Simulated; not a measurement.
This script for a convergence test of the plane-wave cutoff of CoO, space group P3m1 with the program's Python interface holds a mistake.

`coo_ecut.py`:
```python
# -*- coding: utf-8 -*-
"""Convergence of CoO with the plane-wave cutoff."""

import dft as az
import matplotlib.pyplot as plt

structure = (
    az.Lattice.of((3.197646, 0.0, 0.0), (-1.598823, 2.769242, 0.0), (0.0, 0.0, 5.22871))
    .atom("Co", (0.0, 0.0, 0.003474))
    .atom("Co", (1 / 3, 2 / 3, 0.503362))
    .atom("O", (0.0, 0.0, 0.371609))
    .atom("O", (1 / 3, 2 / 3, 0.871556))
    .moments(Co=3.2)
)

job = structure.calculation()
job = job.spin(az.SpinTreatment.COLLINEAR)
job = job.functional("PBEsol", dispersion="D4")
job = job.kpoints(mesh=(8, 8, 5))
job = job.occupations(az.OccupationsMethod.FERMI_DIRAC, width=0.05)
job = job.relax()
job = job.elastic("clamped_ion")
job = job.stress()

rows = []
for value in [250, 325, 400, 475, 550]:
    summary = job.basis(value).run(threads=1, pin="off").report
    rows.append((value, summary["free_energy_ev"] / len(summary["lattice"]["sites"]), summary["n_iterations"], sum(summary["stress_gpa"][i][i] for i in range(3)) / 3, summary["magnetization_mub"], summary["n_pw"]))

print(" cutoff (eV)   F/atom (eV)    iterations       P (GPa)  moment (muB)   plane waves")
for row in rows:
    print(f"{str(row[0]):>12s}  {row[1]:12.5f}  {row[2]:12d}  {row[3]:12.3f}  {row[4]:12.3f}  {row[5]:12d}")

# the last row is the reference
for row in rows[:-1]:
    shift = 1000 * (row[1] - rows[-1][1])
    print(f"{row[0]}: {shift:+.2f} meV/atom" + ("  (within 1 meV)" if abs(shift) < 1 else ""))
plt.figure(figsize=(4.5, 3))
plt.plot([str(row[0]) for row in rows], [1000 * (row[1] - rows[-1][1]) for row in rows], "o-")
plt.xlabel("cutoff (eV)")
plt.ylabel("F - F(last) (meV/atom)")
plt.tight_layout()
plt.savefig("ecut.png", dpi=100)
```

`python coo_ecut.py` gives:
```text
Traceback (most recent call last):
  File "coo_ecut.py", line 22, in <module>
    job = job.elastic("clamped_ion")
  ...
dft.errors.InputError: .elastic: this is already a relax run, and a run has one kind. Branch from the calculation before .relax(…) to get a elastic run with the same settings
```
(Library frames cut from the traceback.)

Find the fault and give the corrected script.

The fault: two kinds of run are asked of one calculation. The correction:

```diff
--- before
+++ after
@@ -20,4 +20,2 @@
 job = job.occupations(az.OccupationsMethod.FERMI_DIRAC, width=0.05)
-job = job.relax()
-job = job.elastic("clamped_ion")
 job = job.stress()
```

The mended script runs so:

`python coo_ecut.py` gives:
```text
DeckWarning: basis.ecutwfc = 250 eV is below the records' recommended 420 eV, and the density's cutoff is lower with it unless basis.ecutrho_ratio is high enough to keep the records' density cutoff: compare with a run at a higher cutoff
DeckWarning: where an SCF of this run starts from atoms to list the orders of its open shells, Co (sites 0, 1, from 0) starts with 3.00 μB on its 3d shell, in the place of the 3.20 μB that the deck gives it: its open shells can hold no more by Hund's first [...]
DeckWarning: basis.ecutrho_ratio 4 (ecutrho = 1000 eV, dense FFT grid 18×18×27): the grid does not resolve the core-correction charge of O (measure 0.12 e/Å^2.5); warned from 0.08. The energy and each atom's force then go with where the atoms sit on the grid: [...]
RunWarning: the starting moments were not kept: 1 of 2 ended reversed and 1 kept their direction, counting a site from 0.1 μB. The largest reversed, site 1 (counted from 0, in the order of the report's site_moments_mub), started with +3.2 μB and closes at [...]
DeckWarning: basis.ecutwfc = 325 eV is below the records' recommended 420 eV, and the density's cutoff is lower with it unless basis.ecutrho_ratio is high enough to keep the records' density cutoff: compare with a run at a higher cutoff
DeckWarning: basis.ecutwfc = 400 eV is below the records' recommended 420 eV, and the density's cutoff is lower with it unless basis.ecutrho_ratio is high enough to keep the records' density cutoff: compare with a run at a higher cutoff
 cutoff (eV)   F/atom (eV)    iterations       P (GPa)  moment (muB)   plane waves
         250   -2823.59132            25       -22.016         0.001           391
         325   -2826.18504            25       -10.967         0.001           615
         400   -2826.38102            25       -11.636         0.001           833
         475   -2826.39044            25       -11.627         0.001          1099
         550   -2826.39131            25       -11.620         0.001          1351
250: +2800.00 meV/atom
325: +206.27 meV/atom
400: +10.29 meV/atom
475: +0.87 meV/atom  (within 1 meV)
```
(Warnings from the package without file and line, shortened, repeats left out.)

Reading the output:
- The SCF didn't keep the moments it started from (some shrank, vanished or turned); what is printed is the state reached.
- Dispersion corrections can be off by several per cent in the lattices of metals, and by several GPa in the pressure at a fixed cell.
- The mesh is modest for a metal, so energies can be off by several to tens of meV an atom and pressures by half a GPa or more; differences at equal mesh fare better.
- Within a few hundredths of an angstrom the cell has the higher group P6_3mc; the lower one is a small distortion.
- Pressure is positive in compression.
- Without a Hubbard U or exact exchange, semilocal functionals often make such 3d compounds metallic or too weakly gapped.
- This cell is a computed structure, which may not be the phase found in nature.
- Shifts are counted from the last row, which is itself no proven limit.
- Run time: 2.4 min on 1 thread of Arm Neoverse V1 (shared host), peak memory 0.59 GiB.
